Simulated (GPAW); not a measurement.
# HoSb (Fm-3m) in GPAW: equation of state with r2SCAN+D4

Aim: the equation of state of HoSb with r2SCAN+D4.

All numbers are computed with GPAW 26.7.0; they aren't measurements. Logs are shortened: lines on timing, memory, paths and dates and some standing lists are left out, and cuts for length are marked. The log counts tension as positive stress, the text compression.

### 1 The structure

The structure is cubic, space group Fm-3m (No. 225). Conventional cell: a = 6.130 Å, b = 6.130 Å, c = 6.130 Å, α = 90.00°, β = 90.00°, γ = 90.00°. Around Ho (site symmetry m-3m) lie 6 Sb at 3.06 Å. Sb (site symmetry m-3m) is surrounded by 6 Ho at 3.06 Å.

### 2 Equation of state, r2SCAN+D4, collinear spin, ferromagnetic start

run.py

```python
from ase.calculators.mixing import SumCalculator
from ase.eos import EquationOfState
from ase.io import Trajectory, read
from ase.units import GPa
from dftd4.ase import DFTD4
from gpaw import GPAW, PW

atoms = read('HoSb.xyz')
atoms.set_initial_magnetic_moments([4.0, 0.0])

traj = Trajectory('eos.traj', 'w')
volumes, energies = [], []
for x in [0.94, 0.96, 0.98, 1.0, 1.02, 1.04, 1.06]:
    a = atoms.copy()
    a.set_cell(atoms.cell * x**(1 / 3), scale_atoms=True)
    calc = GPAW(mode=PW(800),
                xc='MGGA_X_R2SCAN+MGGA_C_R2SCAN',
                kpts={'size': (5, 5, 5), 'gamma': True},
                occupations={'name': 'fermi-dirac', 'width': 0.05},
                nbands=33,
                convergence={'density': 1e-05, 'energy': 1e-05},
                maxiter=150,
                txt=f'eos-{x:.2f}.txt')
    a.calc = SumCalculator([calc, DFTD4(method='r2scan')])
    energies.append(a.get_potential_energy())
    volumes.append(a.get_volume())
    p = -a.get_stress()[:3].mean() / GPa
    calc.write(f'eos-{x:.2f}.gpw')
    traj.write(a)
    print(f'{x:.2f} {volumes[-1]:10.4f} A^3 {energies[-1]:14.6f} eV {p:9.3f} GPa', flush=True)

v0, e0, B = EquationOfState(volumes, energies, eos='birchmurnaghan').fit()
print(f'V0 = {v0:.4f} A^3, E0 = {e0:.6f} eV, B0 = {B / GPa:.2f} GPa')
```

HoSb.xyz

```xyz
2
Lattice="0.0000000000 3.0650000000 3.0650000000 3.0650000000 0.0000000000 3.0650000000 3.0650000000 3.0650000000 0.0000000000" Properties=species:S:1:pos:R:3 pbc="T T T"
Ho     0.0000000000      0.0000000000      0.0000000000
Sb     3.0650000000      3.0650000000      3.0650000000
```

Potentials or basis: GPAW PAW data sets (gpaw-data 1.2.1), pw.

Run with:

```console
> OMP_NUM_THREADS=1 python run.py
```

The log of the run:

```text
__  _  _
 | _ |_)|_||  |
 |__||  | ||/\| - 26.7.0

Input parameters:
  mode=PW(ecut=800.0),
  convergence={'density': 1e-05, 'energy': 1e-05},
  kpts=MonkhorstPack(size=(5, 5, 5), gamma=True),
  maxiter=150,
  nbands=33,
  occupations=Occupations(name='fermi-dirac', width=0.05),
  xc=XC(name='MGGA_X_R2SCAN+MGGA_C_R2SCAN')

Diagonalizing LCAO Hamiltonian
Converting LCAO to pw mode

                Sb

       Ho

Atoms  # Å, Bohr magnetons
|   | symbol |        x |        y |        z |    initial magnetic moments |
|---|--------|----------|----------|----------|-----------------------------|
| 0 |     Ho | 0.000000 | 0.000000 | 0.000000 | ( 0.0000,  0.0000,  4.0000) |
| 1 |     Sb | 3.002431 | 3.002431 | 3.002431 | ( 0.0000,  0.0000,  0.0000) |

Unit cell  # Å
| periodic |        x |        y |        z |  lengths |    angles |
|----------|----------|----------|----------|----------|-----------|
|      yes | 0.000000 | 3.002431 | 3.002431 | 4.246079 | 60.000000 |
|      yes | 3.002431 | 0.000000 | 3.002431 | 4.246079 | 60.000000 |
|      yes | 3.002431 | 3.002431 | 0.000000 | 4.246079 | 60.000000 |

Number of symmetries: 48
Symmetry operations  # r_c * U_cc + t_c -> r_c
|    | kind |            matrix            |
|----|------|------------------------------|
|  0 |  σ   |  1, 0, 0,  1, 0,-1,  1,-1, 0 |
|  1 |  C2  |  1, 0, 0,  1,-1, 0,  1, 0,-1 |
|  2 |  E   |  1, 0, 0,  0, 1, 0,  0, 0, 1 |
|  3 |  σ   |  1, 0, 0,  0, 0, 1,  0, 1, 0 |
|  4 |  C4  |  1, 0,-1,  1, 0, 0,  1,-1, 0 |
|  5 |  S6  |  1, 0,-1,  1,-1, 0,  1, 0, 0 |
|  6 |  σ   |  1, 0,-1,  0, 1,-1,  0, 0,-1 |
|  7 |  C3  |  1, 0,-1,  0, 0,-1,  0, 1,-1 |
|  8 |  S6  |  1,-1, 0,  1, 0, 0,  1, 0,-1 |
|  9 |  C4  |  1,-1, 0,  1, 0,-1,  1, 0, 0 |
| 10 |  C3  |  1,-1, 0,  0,-1, 1,  0,-1, 0 |
| 11 |  σ   |  1,-1, 0,  0,-1, 0,  0,-1, 1 |
| 12 |  σ   |  0, 1, 0,  1, 0, 0,  0, 0, 1 |
| 13 |  C4  |  0, 1, 0,  0, 1,-1, -1, 1, 0 |
| 14 |  C3  |  0, 1, 0,  0, 0, 1,  1, 0, 0 |
| 15 |  S6  |  0, 1, 0, -1, 1, 0,  0, 1,-1 |
| 16 |  C2  |  0, 1,-1,  1, 0,-1,  0, 0,-1 |
| 17 |  σ   |  0, 1,-1,  0, 1, 0, -1, 1, 0 |
| 18 |  S4  |  0, 1,-1,  0, 0,-1,  1, 0,-1 |
| 19 |  C4  |  0, 1,-1, -1, 1, 0,  0, 1, 0 |
| 20 |  C3  |  0, 0, 1,  1, 0, 0,  0, 1, 0 |
| 21 |  σ   |  0, 0, 1,  0, 1, 0,  1, 0, 0 |
| 22 |  S6  |  0, 0, 1,  0,-1, 1, -1, 0, 1 |
| 23 |  C4  |  0, 0, 1, -1, 0, 1,  0,-1, 1 |
| 24 |  S4  |  0, 0,-1,  1, 0,-1,  0, 1,-1 |
| 25 |  C3  |  0, 0,-1,  0, 1,-1,  1, 0,-1 |
| 26 |  C2  |  0, 0,-1,  0,-1, 0, -1, 0, 0 |
| 27 |  S6  |  0, 0,-1, -1, 0, 0,  0,-1, 0 |
| 28 |  S4  |  0,-1, 1,  1,-1, 0,  0,-1, 0 |
| 29 |  C4  |  0,-1, 1,  0, 0, 1, -1, 0, 1 |
| 30 |  C2  |  0,-1, 1,  0,-1, 0,  1,-1, 0 |
| 31 |  σ   |  0,-1, 1, -1, 0, 1,  0, 0, 1 |
| 32 |  C3  |  0,-1, 0,  1,-1, 0,  0,-1, 1 |
| 33 |  S6  |  0,-1, 0,  0, 0,-1, -1, 0, 0 |
| 34 |  S4  |  0,-1, 0,  0,-1, 1,  1,-1, 0 |
| 35 |  C2  |  0,-1, 0, -1, 0, 0,  0, 0,-1 |
| 36 |  C2  | -1, 1, 0,  0, 1, 0,  0, 1,-1 |
| 37 |  S6  | -1, 1, 0,  0, 1,-1,  0, 1, 0 |
[... 99 lines left out ...]
    |   5s |  2.000 |     -12.815 |    1.154 |
    |   5p |  3.000 |      -4.830 |    1.233 |
    |   4d | 10.000 |     -33.514 |    1.196 |
    |    s |        |      14.396 |    1.154 |
    |    p |        |      22.381 |    1.233 |
    |    d |        |      -6.303 |    1.196 |

    Using partial waves for Sb as LCAO basis

Reference energy: -519588.517760  # eV

eigensolver:
  PPCG
  Converge bands: occupied
  niter=2

density mixing:
  MSR1-Mixer
  Pratt-step length: 0.05
  Maximum mixing coefficient: 0.75
  Old densities: 10
  SVD Regularization: 0.005
  Good broyden scale: 1.0
  Trust region scale: 1.0
  Backstep threshold: 4.0
  History deletion threshold: 6.0
  Fourier metric: weight=20.0, sigma=0.015

occupation numbers:
  Fermi-Dirac:
    width: 0.0500  # eV

poisson solver:
  ecut: 6400.0  # eV

xc functional:
  name: MGGA_X_R2SCAN+MGGA_C_R2SCAN with 2 nearest neighbor stencil

convergence criteria:
- Maximum integral of absolute [dens]ity change: 1e-05 electrons / valence electron
- Maximum [total energy] change in last 3 cyles: 1e-05 eV / valence electron
- Maximum integral of absolute [eigenst]ate change: 4e-08 eV^2 / valence electron
maximum number of iterations: 150

SCF iterations
|iter     | |      energy | eigst |  dens |  magmom |
|---------|-|-------------|-------|-------|---------|
|iter:   1| |  -53.123810 | +0.21 |       |  +3.8306|
|iter:   2| |  -36.331670 | -0.92 | -0.52 |  +3.6506|
|iter:   3| |  -36.600648 | -1.92 | -1.28 |  +3.6641|
|iter:   4| |  -36.966790 | -1.76 | -1.31 |  +3.9523|
|iter:   5| |  -36.744456 | -2.34 | -1.27 |  +3.8413|
|iter:   6| |  -36.752039 | -3.62 | -2.01 |  +3.8410|
|iter:   7| |  -36.764476 | -3.40 | -2.17 |  +3.8356|
|iter:   8| |  -36.795932 | -4.28 | -2.60 |  +3.8304|
|iter:   9| |  -36.988922 | -3.25 | -2.62 |  +3.8246|
|iter:  10| |  -37.006288 | -2.79 | -2.43 |  +3.8209|
|iter:  11| |  -37.017522 | -3.86 | -2.53 |  +3.8203|
|iter:  12| |  -37.018424 | -4.67 | -3.06 |  +3.8172|
|iter:  13| |  -37.018244 | -5.82 | -3.56 |  +3.8143|
|iter:  14| |  -37.018512c| -5.69 | -3.97 |  +3.8132|
|iter:  15| |  -37.018487c| -6.93 | -4.38 |  +3.8130|
|iter:  16| |  -37.018494c| -8.25c| -4.78 |  +3.8129|
|iter:  17| |  -37.018492c| -8.56c| -5.70c|  +3.8129|

Converged in 17 steps
Energy contributions relative to reference atoms: (reference = -519588.517760)

Energy contributions:
  Kinetic:         -50.056944
  Coulomb:          46.683477
  Zero:              0.777836
  External:          0.000000
  Xc:              -34.380093
  Entropy:          -0.085534
  Spinorbit:         0.000000
  ----------------------------
  Free energy:     -37.061259
  Extrapolated:    -37.018492

dipole moment: (-30.741138, -30.741138, -30.741138)  # |e|*Ang

Total magnetic moment: (0.000000, 0.000000, 3.812860)

Local magnetic moments
|        x |        y |        z |
|----------|----------|----------|
| 0.000000 | 0.000000 | 3.726592 |  # Ho   0
| 0.000000 | 0.000000 | 0.004493 |  # Sb   1

Fermi level: 8.146
Eigenvalues  # (at kpt = [0.000, 0.000, 0.000])
| band index |      eig [eV] | occ [0-1] |      eig [eV] | occ [0-1] |
|------------|---------------|-----------|---------------|-----------|
|          0 |       -41.901 |     1.000 |       -39.875 |     1.000 |
|        ... |               |           |               |           |
|          9 |        -2.307 |     1.000 |        -2.222 |     1.000 |
|         10 |         3.645 |     1.000 |         7.460 |     1.000 |
|         11 |         3.645 |     1.000 |         7.864 |     0.996 |
|         12 |         3.645 |     1.000 |         7.864 |     0.996 |
|         13 |         4.510 |     1.000 |         7.864 |     0.996 |
|         14 |         4.510 |     1.000 |         8.118 |     0.636 |
[... 8 lines left out ...]
|         23 |        10.723 |     0.000 |        11.301 |     0.000 |
|         24 |        10.723 |     0.000 |        11.301 |     0.000 |
|        ... |               |           |               |           |
|         32 |        22.495 |     0.000 |        22.829 |     0.000 |

No gap
No difference between direct/indirect transitions

Stress tensor  # eV/Ang^3
|         x |         y |         z |
|-----------|-----------|-----------|
| -0.048321 |  0.000000 |  0.000000 |
|  0.000000 | -0.048321 |  0.000000 |
|  0.000000 |  0.000000 | -0.048321 |

# Writing to eos-0.94.gpw (mode='')
```

eos-0.98.txt:

```text
SCF iterations
|iter     | |      energy | eigst |  dens |  magmom |
|---------|-|-------------|-------|-------|---------|
|iter:   1| |  -53.813151 | +0.21 |       |  +3.8306|
|iter:   2| |  -36.419605 | -0.92 | -0.52 |  +3.6504|
|iter:   3| |  -36.691188 | -1.91 | -1.30 |  +3.6591|
|iter:   4| |  -36.970062 | -1.91 | -1.30 |  +3.8411|
[... 60 lines left out ...]
|        ... |               |           |               |           |
|         32 |        21.585 |     0.000 |        21.911 |     0.000 |

No gap
No difference between direct/indirect transitions

Stress tensor  # eV/Ang^3
|         x |         y |         z |
|-----------|-----------|-----------|
| -0.027840 |  0.000000 |  0.000000 |
|  0.000000 | -0.027840 | -0.000000 |
|  0.000000 | -0.000000 | -0.027840 |

# Writing to eos-0.98.gpw (mode='')
```

Run time: 19 min. Hardware: 1 thread of AMD EPYC 7B13 (Zen 3), shared host; peak memory 4.7 GiB.

Results:

| Item | Value |
| --- | --- |
| Equilibrium volume | 29.96 Å³/atom (rough: see the caveat) |
| Bulk modulus | 57 GPa (rough) |

Energy against volume, from the lowest point:
```csv
volume (Å³/atom),energy (meV/atom)
27.066,58.79
27.642,36.48
28.217,19.89
28.793,8.63
29.369,2.16
29.945,0.00
30.521,1.77
```

Caveat: one-centre terms of the f shell are cut off; the magnetic or orbital state may not be the lowest; the PAW data sets were made with another functional, which shifts forces and pressure a little; spin-orbit coupling is left out, which moves the levels of the heavy elements; without U or exact exchange the f levels are misplaced, which can shift volumes.
